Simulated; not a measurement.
Take a crystal in which Mg has been replaced by Ca on all its sites, with the cell rescaled by a rough guess (in some cases also distorted within its space group) and nothing relaxed:

```
Ca F
1.0
     5.11992    0.00000    0.00000
     0.00000    5.11992    0.00000
     0.00000    0.00000    3.34130
Ca F
2 4
Direct
  0.00000 0.00000 0.00000
  0.50000 0.50000 0.50000
  0.30280 0.30280 0.00000
  0.19720 0.80280 0.50000
  0.69720 0.69720 0.00000
  0.80280 0.19720 0.50000
```

Level of theory: DFT PBE, scalar-relativistic, plane waves, PAW.

Cutoff 420 eV; k points 6×6×8 on the computed 6-atom cell (Γ-centred); Gaussian smearing, width 0.02 eV; no spin polarisation.

(1) Will this cell want to expand or contract, and how hard?

(2) Is it a metal on this mesh?

(3) What is its energy against the elements in their standard states?

## Answers

(1) The pressure is 10.2 GPa (positive in compression), so the cell would expand.

(2) No: the gap is 7.40 eV, the least direct gap 7.40 eV.

(3) -3.826 eV/atom at this unrelaxed geometry, with the elements in the same functional.

This rutile-type form isn't the usual stable structure of the compound.

Run times: 3 timed runs behind this needed 3.8 to 8.6 s of wall time each, on one thread (processor not recorded). Among them: PBE single point, 8.6 s. The program was a development build.
